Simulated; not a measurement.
**Equation of state of ZrOs**

```yaml
crystal:
  lattice:
    - [3.27649, 0.00000, 0.00000]
    - [0.00000, 3.27649, 0.00000]
    - [0.00000, 0.00000, 3.27649]
  atoms:
    - { symbol: Zr, position: [0.50000, 0.50000, 0.50000] }
    - { symbol: Os, position: [0.00000, 0.00000, 0.00000] }
```

Structure from Materials Project entry mp-11541 (possibly hypothetical), not relaxed further.

Spin–orbit coupling is left out, though it moves levels of the heavy atoms by tenths of an eV or more.

Levels of theory: DFT, PBE, all-electron LAPW, scalar-relativistic; DFT, PBE, PAW with the program's default frozen-core files, scalar-relativistic.

For LAPW: a Γ-centred 11×11×11 k mesh, Fermi–Dirac smearing of 0.05 eV, basis error target 0.25 meV/atom, no spin polarisation. PAW takes a cutoff of 420 eV at this cell. The runs share mesh, smearing and spin set-up. Plane-wave (PAW) pressures include the program's estimate of the Pulay term.

The cell above is scaled evenly, with fractional coordinates and shape held.

```
V/V(cell)  V (Å³/atom)  P, LAPW (GPa)  P, PAW (GPa)  free energy over the lowest listed, PAW (meV/atom)
   0.9500       16.708          13.23         13.23                                                38.0
   0.9750       17.147           6.80          6.80                                                10.7
   1.0000       17.587           1.15          1.14                                                 0.0
   1.0250       18.027          -3.83         -3.84                                                 3.8
   1.0500       18.466              ?             ?                                                   ?
```

(1) Fill in the row V/V(cell) = 1.0500.

(2) What do Birch–Murnaghan fits to the pressures give?

## Answers

(1) P, LAPW (GPa) = -8.20, P, PAW (GPa) = -8.21, free energy over the lowest listed, PAW (meV/atom) = 20.5.

(2) LAPW: V0 = 17.68 Å³/atom, B0 = 207 GPa, B0′ = 4.2; PAW: V0 = 17.68 Å³/atom, B0 = 207 GPa, B0′ = 4.2.

Cost: 10 timed runs behind this (inputs of 2 atoms) needed 2.8 to 26 s of wall time each (median 14 s), on one thread (processor not recorded). The program was a development build.
